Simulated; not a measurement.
Method: DFT PBE, scalar-relativistic, plane waves, PAW. All cells share a 420 eV cutoff and Γ-centred k meshes spaced at most about 0.3 Å⁻¹ (about 0.25 or finer for metals, 2π included). No spin polarisation.

Each guess is relaxed in cell and atoms at zero pressure, on a coarse mesh first where it starts far from rest and then on a converged one. The steps can't lower the symmetry of the start, but it can rise. Energies are static (0 K, no zero-point motion).

This guess for GaMo3 isn't its lowest structure:

```
Ga Mo
1.0
     4.07891    0.00000    0.00000
    -2.03945    3.53244    0.00000
     0.00000    0.00000    5.81201
Ga Mo
1 3
Direct
  0.66667 0.33333 0.40799
  0.33333 0.66667 0.23421
  0.66667 0.33333 0.70914
  0.66667 0.33333 0.02248
```

Question: Where does the relaxation end?

Answer: P3m1 at 20.9 Å³/atom → P3m1 at 16.5 Å³/atom. Conventional cell: a = 2.799 Å, c = 9.729 Å. Ga is surrounded by 1 Mo at 2.62 Å, 3 Mo at 2.78 Å and 6 Ga at 2.80 Å; around Mo on its first site lie 3 Ga at 2.78 Å and 9 Mo at 2.80–2.85 Å; Mo on its second site has 1 Mo at 2.50 Å, 1 Ga at 2.62 Å and 6 Mo at 2.80 Å; Mo on its third site has 1 Mo at 2.50 Å and 9 Mo at 2.80–2.85 Å.

Space group P3m1 (No. 156). a = 2.799 Å, b = 2.799 Å, c = 9.729 Å, α = 90.00°, β = 90.00°, γ = 120.00°
```tsv
atom	site	symmetry	x	y	z
Ga	1a	3m.	0.0000	0.0000	0.4526
Mo	1c	3m.	0.6667	0.3333	0.2201
Mo	1a	3m.	0.0000	0.0000	0.7218
Mo	1a	3m.	0.0000	0.0000	0.9792
```

Question: How far does this end lie above the lowest form of GaMo3 relaxed in the same way, and what is that form?

Answer: It lies 0.68 eV/atom above the lowest of the 6 forms computed, a structure that the Crystallography Open Database (COD) lists, of the A15 type. Space group Pm-3n (No. 223), cubic, a = 4.965 Å. Ga has 12 Mo at 2.78 Å; Mo has 2 Mo at 2.48 Å, 4 Ga at 2.78 Å and 8 Mo at 3.04 Å. That form has 15.3 Å³/atom and no gap on its mesh, nor has the guess's end. Counting all near atoms (those within 1.25 times the shortest distance at each site; a plus sign parts nearer from farther groups; a slash parts the counts of unlike sites), the guess's end has Ga 10, Mo 8/1+9/12 and the lowest form has Ga 12, Mo 2+12.

Some types were kept out of the candidates beforehand, so the set may lack a known form.
